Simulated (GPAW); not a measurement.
# ZnS (Wurtzite-2H) (P6_3mc) in GPAW: notebook

Aim: see how the results for ZnS (Wurtzite-2H) move with the level of theory and the settings. Levels: PBE, TASK. Tasks: single point, relaxation of cell and atoms.

All numbers are computed with GPAW 26.7.0; they aren't measurements. Logs are shortened: lines on timing, memory, paths and dates and some standing lists are left out, and cuts for length are marked. The log counts tension as positive stress, the text compression.

## 1. Starting point

Symmetry: P6_3mc, No. 186, hexagonal system. Conventional cell: a = 3.811 Å, b = 3.811 Å, c = 6.234 Å, α = 90.00°, β = 90.00°, γ = 120.00°. Zn (site symmetry 3m) is surrounded by 4 S at 2.31 to 2.40 Å. Around S (site symmetry 3m) lie 4 Zn at 2.31 to 2.40 Å.

## 2. Single point, PBE

The input, run.py:

```python
from ase.dft.bandgap import bandgap
from ase.io import read, write
from ase.units import GPa
from gpaw import GPAW, PW

atoms = read('ZnS.xyz')

calc = GPAW(mode=PW(700),
            xc='PBE',
            kpts={'size': (6, 6, 3), 'gamma': True},
            occupations={'name': 'fermi-dirac', 'width': 0.05},
            nbands=31,
            convergence={'density': 1e-05, 'energy': 1e-05},
            maxiter=50,
            txt='gpaw.txt')
atoms.calc = calc
energy = atoms.get_potential_energy()
forces = atoms.get_forces()
stress = atoms.get_stress()
calc.write('gs.gpw')
write('result.traj', atoms)
print(f'Energy: {energy:.6f} eV')
print('Forces (eV/A):')
print(forces.round(4))
print('Stress (GPa):', (stress / GPa).round(3))
print('Fermi level:', round(calc.get_fermi_level(), 4), 'eV')
print(f'Gap: {bandgap(calc)[0]:.4f} eV, direct: {bandgap(calc, direct=True)[0]:.4f} eV')
```

The input, ZnS.xyz:

```xyz
4
Lattice="3.8110000000 0.0000000000 0.0000000000 -1.9055000000 3.3004228138 0.0000000000 0.0000000000 0.0000000000 6.2340000000" Properties=species:S:1:pos:R:3 pbc="T T T"
Zn     1.9055000002      1.1001409378      3.1170000000
Zn    -0.0000000002      2.2002818760      0.0000000000
S      1.9055000002      1.1001409378      5.5170900000
S     -0.0000000002      2.2002818760      2.4000900000
```

Potentials or basis: GPAW PAW data sets (gpaw-data 1.2.1), pw.

On the command line:

```bash
> OMP_NUM_THREADS=1 python run.py
```

gpaw.txt:

```text
__  _  _
 | _ |_)|_||  |
 |__||  | ||/\| - 26.7.0

Input parameters:
  mode=PW(ecut=700.0),
  convergence={'density': 1e-05, 'energy': 1e-05},
  kpts=MonkhorstPack(size=(6, 6, 3), gamma=True),
  maxiter=50,
  nbands=31,
  occupations=Occupations(name='fermi-dirac', width=0.05),
  xc=XC(name='PBE')

Diagonalizing LCAO Hamiltonian
Converting LCAO to pw mode

            S

            Zn
        S

        Zn

Atoms  # Å, Bohr magnetons
|   | symbol |         x |        y |        z |    initial magnetic moments |
|---|--------|-----------|----------|----------|-----------------------------|
| 0 |     Zn |  1.905500 | 1.100141 | 3.117000 | ( 0.0000,  0.0000,  0.0000) |
| 1 |     Zn | -0.000000 | 2.200282 | 0.000000 | ( 0.0000,  0.0000,  0.0000) |
| 2 |      S |  1.905500 | 1.100141 | 5.517090 | ( 0.0000,  0.0000,  0.0000) |
| 3 |      S | -0.000000 | 2.200282 | 2.400090 | ( 0.0000,  0.0000,  0.0000) |

Unit cell  # Å
| periodic |         x |        y |        z |  lengths |     angles |
|----------|-----------|----------|----------|----------|------------|
|      yes |  3.811000 | 0.000000 | 0.000000 | 3.811000 |  90.000000 |
|      yes | -1.905500 | 3.300423 | 0.000000 | 3.811000 |  90.000000 |
|      yes |  0.000000 | 0.000000 | 6.234000 | 6.234000 | 120.000000 |

Number of symmetries: 6
Symmetry operations  # r_c * U_cc + t_c -> r_c
|   | kind |            matrix            |
|---|------|------------------------------|
| 0 |  σ   |  1, 1, 0,  0,-1, 0,  0, 0, 1 |
| 1 |  E   |  1, 0, 0,  0, 1, 0,  0, 0, 1 |
| 2 |  C3  |  0, 1, 0, -1,-1, 0,  0, 0, 1 |
| 3 |  σ   |  0,-1, 0, -1, 0, 0,  0, 0, 1 |
| 4 |  σ   | -1, 0, 0,  1, 1, 0,  0, 0, 1 |
| 5 |  C3  | -1,-1, 0,  1, 0, 0,  0, 0, 1 |

BZ-sampling:
  Number of BZ points: 108
  Number of IBZ points: 17

  Monkhorst-Pack size: [6, 6, 3]
  Monkhorst-Pack shift: [0.08333333333333333, 0.08333333333333333, 0.0]

K-points  # in reciprocal-cell coordinates
|     |                                coordinates |     weight |
|-----|--------------------------------------------|------------|
|   0 | (  0.00000000,   0.00000000,   0.00000000) | 0.00925926 |
|   1 | (  0.00000000,   0.00000000,   0.33333333) | 0.01851852 |
|   2 | (  0.16666667,   0.00000000,  -0.33333333) | 0.05555556 |
|   3 | (  0.16666667,   0.00000000,   0.00000000) | 0.05555556 |
|   4 | (  0.16666667,   0.00000000,   0.33333333) | 0.05555556 |
|   5 | (  0.33333333,  -0.16666667,   0.00000000) | 0.05555556 |
|   6 | (  0.33333333,  -0.16666667,   0.33333333) | 0.11111111 |
|   7 | (  0.33333333,   0.00000000,  -0.33333333) | 0.05555556 |
|   8 | (  0.33333333,   0.00000000,   0.00000000) | 0.05555556 |
|   9 | (  0.33333333,   0.00000000,   0.33333333) | 0.05555556 |
| ... |                                            |            |
|  16 | (  0.50000000,   0.50000000,   0.33333333) | 0.05555556 |

Plane wave coefficients: 3314
Cutoff: 700.0 eV

Spin-components: 1 (collinear spins)
Bands:           31
Projectors:      22
Spin-degeneracy: 2
Datatype:        complex128

Parallelization:
  kpt:    1
  domain: 1
  band:   1

Density:
  Valence electrons: 36.0
  Components: 1
  Grid points: [24 24 40]
  Charge: 0.0  # |e|

Potential:
  Grid points: [24 24 40]

species:
  Zn:
    name:    Zinc
    Z:       30.0
    valence: 12
    core:    18
    charge:  0.0  # [|e|]
    compensation charges:
      type: gauss
      rc: 0.37  # [Å]
      lmax: 2
    cutoffs:
      filter: 2.14  # [Å]
      core: 2.28  # [Å]
    projectors
    | kind |    occ | energy [eV] | rcut [Å] |
    |------|--------|-------------|----------|
    |   4s |  2.000 |      -5.977 |    1.286 |
    |   4p |  0.000 |      -1.117 |    1.270 |
    |   3d | 10.000 |     -10.142 |    1.180 |
    |    s |        |      21.234 |    1.286 |
    |    p |        |      26.095 |    1.270 |
    |    d |        |      17.070 |    1.180 |

    Using partial waves for Zn as LCAO basis

  S:
    name:    Sulfur
    Z:       16.0
    valence: 6
    core:    10
    charge:  0.0  # [|e|]
    compensation charges:
      type: gauss
      rc: 0.24  # [Å]
      lmax: 2
    cutoffs:
      filter: 1.77  # [Å]
      core: 1.66  # [Å]
    projectors
    | kind |    occ | energy [eV] | rcut [Å] |
    |------|--------|-------------|----------|
    |   3s |  2.000 |     -17.254 |    0.974 |
    |   3p |  4.000 |      -7.008 |    0.979 |
    |    s |        |       9.957 |    0.974 |
    |    p |        |      20.203 |    0.979 |
    |    d |        |       0.000 |    0.900 |

    Using partial waves for S as LCAO basis

Reference energy: -119437.893101  # eV

eigensolver:
  PPCG
  Converge bands: occupied
  niter=2

density mixing:
  MSR1-Mixer
  Pratt-step length: 0.05
  Maximum mixing coefficient: 0.75
  Old densities: 10
  SVD Regularization: 0.005
  Good broyden scale: 1.0
  Trust region scale: 1.0
  Backstep threshold: 4.0
  History deletion threshold: 6.0
  Fourier metric: weight=20.0, sigma=0.015

occupation numbers:
  Fermi-Dirac:
    width: 0.0500  # eV

poisson solver:
  ecut: 5600.0  # eV

xc functional:
  name: PBE with 2 nearest neighbor stencil

convergence criteria:
- Maximum integral of absolute [dens]ity change: 1e-05 electrons / valence electron
- Maximum [total energy] change in last 3 cyles: 1e-05 eV / valence electron
- Maximum integral of absolute [eigenst]ate change: 4e-08 eV^2 / valence electron
maximum number of iterations: 50

SCF iterations
|iter     | |      energy | eigst |  dens |
|---------|-|-------------|-------|-------|
|iter:   1| |  -14.539905 | +0.12 |       |
|iter:   2| |  -14.375833 | -1.52 | -1.18 |
|iter:   3| |  -13.800719 | -1.35 | -1.23 |
|iter:   4| |  -13.803456 | -2.50 | -1.80 |
|iter:   5| |  -13.806785 | -3.48 | -2.24 |
|iter:   6| |  -13.806699 | -4.15 | -2.99 |
|iter:   7| |  -13.806757c| -5.00 | -3.50 |
|iter:   8| |  -13.806773c| -5.86 | -3.85 |
|iter:   9| |  -13.806773c| -7.35 | -4.55 |
|iter:  10| |  -13.806773c| -8.17c| -5.03c|

Converged in 10 steps
Energy contributions relative to reference atoms: (reference = -119437.893101)

Energy contributions:
  Kinetic:          23.157788
  Coulomb:         -19.555721
  Zero:              0.142456
  External:          0.000000
  Xc:              -17.551296
  Entropy:          -0.000000
  Spinorbit:         0.000000
  ----------------------------
  Free energy:     -13.806773
  Extrapolated:    -13.806773

dipole moment: (0.000002, -0.000001, -7.489160)  # |e|*Ang

Fermi level: 4.816
Eigenvalues  # (at kpt = [0.000, 0.000, 0.000])
| band index |      eig [eV] | occ [0-2] |
|------------|---------------|-----------|
|          0 |        -9.373 |     2.000 |
|        ... |               |           |
|         10 |        -1.971 |     2.000 |
|         11 |        -1.813 |     2.000 |
|         12 |        -1.338 |     2.000 |
|         13 |         2.964 |     2.000 |
|         14 |         2.964 |     2.000 |
|         15 |         3.810 |     2.000 |
|         16 |         3.810 |     2.000 |
|         17 |         3.821 |     2.000 |
|         18 |         6.061 |     0.000 |
|         19 |         6.811 |     0.000 |
|         20 |        10.096 |     0.000 |
|         21 |        10.096 |     0.000 |
|         22 |        10.400 |     0.000 |
|         23 |        11.402 |     0.000 |
|         24 |        11.402 |     0.000 |
|         25 |        13.118 |     0.000 |
|        ... |               |           |
|         30 |        16.041 |     0.000 |

Gap: 2.240 eV
Transition (v -> c):
  (s=0, k=0, n=17, [0.00, 0.00, 0.00]) -> (s=0, k=0, n=18, [0.00, 0.00, 0.00])
No difference between direct/indirect transitions

Forces  # eV/Ang
|        x |        y |        z |
|----------|----------|----------|
|  0.00000 |  0.00000 |  0.32916 |  # Zn   0
|  0.00000 |  0.00000 |  0.32912 |  # Zn   1
| -0.00000 |  0.00000 | -0.32926 |  # S    2
|  0.00000 | -0.00000 | -0.32923 |  # S    3

Stress tensor  # eV/Ang^3
|         x |         y |         z |
|-----------|-----------|-----------|
| -0.019407 |  0.000000 |  0.000000 |
|  0.000000 | -0.019407 |  0.000000 |
|  0.000000 |  0.000000 | -0.006062 |

# Writing to gs.gpw (mode='')
```

stdout:

```text
Energy: -13.806773 eV
Forces (eV/A):
[[ 0.      0.      0.3292]
 [ 0.      0.      0.3291]
 [-0.      0.     -0.3293]
 [ 0.     -0.     -0.3292]]
Stress (GPa): [-3.109 -3.109 -0.971  0.     0.     0.   ]
Fermi level: 4.8161 eV
Gap: 2.2404 eV, direct: 2.2404 eV
```

Run time: 37 s. Hardware: 1 thread of AMD EPYC 7R13 (Zen 3), shared host; peak memory 0.2 GiB.

What came out:

- Free energy: -13.8068 eV
- Pressure: 2.4 GPa
- Largest force: 0.329 eV/Å
- Band gap on the k mesh: 2.24 eV, direct

Forces in eV/Å, atoms in the order of the input:
```
Zn   0.000  0.000  0.329
Zn   0.000  0.000  0.329
S    0.000  0.000 -0.329
S    0.000  0.000 -0.329
```

## 3. Relaxation of cell and atoms, TASK

The input, run.py:

```python
from ase.filters import FrechetCellFilter
from ase.io import read, write
from ase.optimize import LBFGS
from gpaw import GPAW, PW

atoms = read('ZnS.cif')

calc = GPAW(mode=PW(600),
            xc='MGGA_X_TASK+LDA_C_PW',
            kpts={'size': (6, 6, 3), 'gamma': True},
            occupations={'name': 'fermi-dirac', 'width': 0.05},
            nbands=31,
            convergence={'density': 1e-06, 'energy': 1e-06, 'eigenstates': 1e-10},
            maxiter=150,
            txt='gpaw.txt')
atoms.calc = calc
opt = LBFGS(FrechetCellFilter(atoms), trajectory='relax.traj', logfile='-')
done = opt.run(fmax=0.02, steps=40)
calc.write('gs.gpw')
write('result.traj', atoms)
print('Converged:', done)
print('Cell:', atoms.cell.cellpar().round(4))
print('Volume:', round(atoms.get_volume(), 4))
print(atoms.get_scaled_positions().round(5))
```

The input, ZnS.cif:

```cif
data_ZnS
_cell_length_a 3.81100000
_cell_length_b 3.81100000
_cell_length_c 6.23400000
_cell_angle_alpha 90.00000000
_cell_angle_beta 90.00000000
_cell_angle_gamma 120.00000000
_space_group_name_H-M_alt 'P6_3mc'
_space_group_name_Hall 'P 6c -2c'
_space_group_IT_number 186
loop_
_space_group_symop_operation_xyz
'x,y,z'
'x-y,x,z+1/2'
'-y,x-y,z'
'-x,-y,z+1/2'
'-x+y,-x,z'
'y,-x+y,z+1/2'
'y,x,z+1/2'
'x,x-y,z'
'x-y,-y,z+1/2'
'-y,-x,z'
'-x,-x+y,z+1/2'
'-x+y,y,z'
loop_
_atom_site_label
_atom_site_type_symbol
_atom_site_symmetry_multiplicity
_atom_site_Wyckoff_symbol
_atom_site_fract_x
_atom_site_fract_y
_atom_site_fract_z
_atom_site_occupancy
Zn1 Zn 2 b 0.6666666667 0.3333333333 0.5000000000 1
S1 S 2 b 0.6666666667 0.3333333333 0.8850000000 1
```

Potentials or basis: GPAW PAW data sets (gpaw-data 1.2.1), pw.

On the command line:

```bash
> OMP_NUM_THREADS=1 python run.py
```

Run time: 11 min. Hardware: 1 thread of AMD EPYC 9R14 (Zen 4), shared host; peak memory 0.83 GiB.

It converged, with:

- Free energy: 10.9984 eV
- Relaxed volume: 21.17 Å³/atom
- Relaxed cell: a = 3.913 Å, b = 3.913 Å, c = 6.387 Å, α = 90.00°, β = 90.00°, γ = 120.00°
- Space group after relaxing (to 0.05 Å): P6_3mc (No. 186)
- Energy gained by relaxing: 30.6 meV/atom
- Ionic steps: 8
- Pressure after relaxing: 0.0 GPa
- Largest force after relaxing: 0.006 eV/Å
- Band gap on the k mesh: 3.58 eV, direct

Forces on the atoms (eV/Å):
```
Zn   0.000  0.000  0.006
Zn   0.000  0.000  0.006
S    0.000  0.000 -0.006
S    0.000  0.000 -0.006
```

Stress tensor (GPa, compression positive):
```
-0.10  0.00  0.00
 0.00 -0.10  0.00
 0.00  0.00  0.09
```

Step by step:
```
step  energy change (eV)  largest force (eV/Å)  pressure (GPa)  volume (Å³)
   1              0.0000                0.3155            5.64        78.41
   2             -0.0253                0.2646            4.99        78.99
   3             -0.1163                0.0696            0.97        83.34
   4             -0.1186                0.0880            0.53        83.92
   5             -0.1203                0.0780            0.18        84.39
   6             -0.1217                0.0418           -0.08        84.74
   7             -0.1223                0.0071           -0.10        84.76
   8             -0.1223                0.0062           -0.04        84.68
```

Final structure:
```
CELL_PARAMETERS angstrom
3.91274 0.00000 0.00000
-1.95637 3.38853 0.00000
0.00000 0.00000 6.38672
ATOMIC_POSITIONS crystal
Zn 0.66667 0.33333 0.50467
Zn 0.33333 0.66667 0.00467
S 0.66667 0.33333 0.88033
S 0.33333 0.66667 0.38033
```

Levels at points of the mesh, in eV from the valence-band top:
| k point | band 16 | band 17 | band 18 | band 19 | band 20 | band 21 |
| --- | --- | --- | --- | --- | --- | --- |
| (0.00, 0.00, 0.00) | -0.04 | 0.00 | 0.00 | 3.58 | 4.28 | 7.57 |
| (0.50, 0.50, 0.00) | -2.14 | -1.48 | -0.84 | 4.91 | 5.39 | 6.51 |

Caveat: the real-space grid changes only in steps as the cell moves; the PAW data sets were made with another functional, which shifts forces and pressure a little.
